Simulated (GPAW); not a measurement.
**Mg2Ge: equation of state with PBE**

The system is Mg2Ge.

```
Ge Mg
1.0
     0.00000    3.18900    3.18900
     3.18900    0.00000    3.18900
     3.18900    3.18900    0.00000
Ge Mg
1 2
Direct
  0.00000 0.00000 0.00000
  0.75000 0.75000 0.75000
  0.25000 0.25000 0.25000
```

```
Program             : GPAW 26.7.0
Task                : equation of state
Functional          : PBE
Potentials or basis : GPAW PAW data sets (gpaw-data 1.2.1)
Cutoff              : 800 eV
Basis               : pw
k mesh              : 7 × 7 × 7
Occupations         : fermi-dirac, width 0.05 eV
Spin                : no spin polarisation
```

| Quantity | Value |
| --- | --- |
| Equilibrium volume | 22.10 Å³/atom |
| Bulk modulus | 50 GPa |
| Pressure derivative of the bulk modulus | 4.2 |

Energy against volume, from the lowest point:
| volume (Å³/atom) | energy (meV/atom) |
| --- | --- |
| 20.324 | 25.78 |
| 20.756 | 14.23 |
| 21.188 | 6.31 |
| 21.621 | 1.67 |
| 22.053 | 0.00 |
| 22.486 | 1.00 |
| 22.918 | 4.43 |

Wall time 3.4 min on 1 thread of Arm Neoverse V1, on a shared host, peak memory 0.38 GiB.

PBE usually gives volumes a little too large and moduli too small. Zero-point motion and thermal expansion aren't in these numbers.
